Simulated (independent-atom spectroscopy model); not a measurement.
## Microprobe k-ratios of Mn₃GeN

Material: Mn₃GeN, density 7.479 g/cm³ (from a DFT-relaxed cell). Simulated microprobe data: single-scattering Monte Carlo (8000 tracks, Dirac elastic cross sections, Joy-Luo stopping), k-ratios against notional pure-element standards, absorption on the way out, no fluorescence or Coster-Kronig feeding. H to Be give no line. Absorption of lines under 1 keV comes from tables that are poor there, so their k-ratios are uncertain by tens of per cent; lines near an edge of the matrix are ill-defined too.

Beam 10 keV at normal incidence, take-off angle 52.5°.

```csv
line,mass share (%),k-ratio,k / mass fraction,escaping fraction,mean depth (nm)
Mn Kα,65.6,0.652,0.99,0.99,68
Ge Lα,28.9,0.208,0.72,0.67,120
N Kα,5.6,0.0420,0.75,0.47,130
```

Run: 0.53 s of CPU time on 1 thread of Intel(R) Xeon(R) Processor @ 2.60GHz (shared host), peak memory 0.87 GiB. The time includes the standards where they had not yet been cached.
